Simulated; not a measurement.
MnCl2 (Scacchite):

```
CELL_PARAMETERS angstrom
1.84300 1.06406 5.82333
-1.84300 1.06406 5.82333
0.00000 -2.12811 5.82333
ATOMIC_POSITIONS crystal
Mn 0.00000 0.00000 0.00000
Cl 0.75000 0.75000 0.75000
Cl 0.25000 0.25000 0.25000
```

Alike in all runs: program unnamed; functional PBE; potentials or basis built-in PAW; cutoff 420 eV (not typed: the program's choice for these potentials); k mesh 7 × 7 × 7; occupations fermi-dirac, width 0.05 eV.

Only the start or the spin constraint differs. Which run ends lowest in energy?
A. collinear spin, ferromagnetic start of up to 1 μB; fixed moment 1
B. collinear spin, program default start; fixed moment 0
C. collinear spin, ferromagnetic start of up to 3 μB; fixed moment 3
D. collinear spin, ferromagnetic start of up to 5 μB; fixed moment 5
E. collinear spin, ferromagnetic start of up to 4 μB; fixed moment 4
F. collinear spin, ferromagnetic start of up to 2 μB; fixed moment 2

D.

```tsv
start	free energy over the lowest (meV/atom)	net moment (μB)	site or absolute moments (μB)	gap
collinear spin, ferromagnetic start of up to 3 μB; fixed moment 3	542.0	3.00	Mn +2.86; Cl -0.02	-
collinear spin, program default start; fixed moment 0	923.3	0.00	-	-
collinear spin, ferromagnetic start of up to 2 μB; fixed moment 2	690.1	2.00	Mn +1.91; Cl -0.02	-
collinear spin, ferromagnetic start of up to 8 μB; fixed moment 8	3634.2	8.00	Mn +4.78; Cl +0.87	-
collinear spin, ferromagnetic start of up to 4 μB; fixed moment 4	293.7	4.00	Mn +3.70; Cl +0.02	-
collinear spin, ferromagnetic start of up to 6 μB; fixed moment 6	1083.2	6.00	Mn +4.55; Cl +0.38	-
collinear spin, ferromagnetic start of up to 5 μB; fixed moment 5	0.0	5.00	Mn +4.41; Cl +0.11	-
collinear spin, ferromagnetic start of up to 1 μB; fixed moment 1	702.6	1.00	Mn +0.98; Cl -0.03	-
```

All polarised runs hold their moment fixed, so the table maps the energy against it. A still lower state may exist.

Caveats: the total moment is fixed, so each spin has its own Fermi level; a cell with one magnetic atom can't hold antiferromagnetic order, which such compounds often take (some runs).

Timing: 8 timed runs behind this (PBE single point; inputs of 3 atoms) needed 2.6 to 7.2 s of wall time each (median 5.3 s), on 2 threads of Arm Neoverse V2. Launch command: `dft run input.yaml --threads 2 --pin off --max-ram 5632MiB --backend cpu --events-out ev --progress --plain --runs-dir out`. The hosts were shared, and the program was a development build.
